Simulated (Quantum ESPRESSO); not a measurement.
# SnPt under changes of volume

One of the cells (19.814 Å³/atom); the others are scaled copies at fixed shape and fractional positions:

```
CELL_PARAMETERS angstrom
4.10140 0.00000 0.00000
-2.05070 3.55192 0.00000
0.00000 0.00000 5.44050
ATOMIC_POSITIONS crystal
Pt 0.00000 0.00000 0.50000
Pt 0.00000 0.00000 0.00000
Sn 0.66667 0.33333 0.75000
Sn 0.33333 0.66667 0.25000
```

* Program: Quantum ESPRESSO 7.5
* Functional: PBEsol
* Potentials or basis: GBRV 1.5 PBEsol
* Cutoff: 925 eV
* Density cutoff: 7401 eV
* k mesh: 8 × 8 × 5
* Occupations: fermi-dirac, width 0.05 eV
* Spin: no spin polarisation

```csv
volume (Å³/atom),energy over the lowest point (meV/atom),pressure (GPa)
18.625,49.82,12.5
19.022,?,?
19.418,7.44,4.4
19.814,0.00,1.1
20.210,0.36,-1.8
20.607,7.59,-4.4
21.003,20.88,-6.7
```

What does the run at 19.022 Å³/atom give?

Energy over the lowest point 23.64 meV/atom; pressure 8.2 GPa.

Worked out: A Birch-Murnaghan fit of order 3 (a polynomial in V^(-2/3)) to the other rows has its minimum at 19.99 Å³/atom with B0 = V·E''(V) = 150 GPa and B' = 5.2 at fixed shape and positions, which overstates the stiffness. It gives 23.63 meV/atom at 19.022 Å³/atom, against the run's 23.64, and -dE/dV = 8.5 GPa, against 8.2.

Energies are extrapolated to zero smearing.

Run times: 7 timed runs behind this (PBEsol single point; inputs of 4 atoms) took 65 to 97 s of wall time each (median 85 s), on 2 MPI ranks of Arm Neoverse V2. Launch command: `OMP_NUM_THREADS=1 mpirun -n 2 pw.x -nk 2 -in pw.in > pw.out`. The hosts were shared with other jobs, which can slow a run.
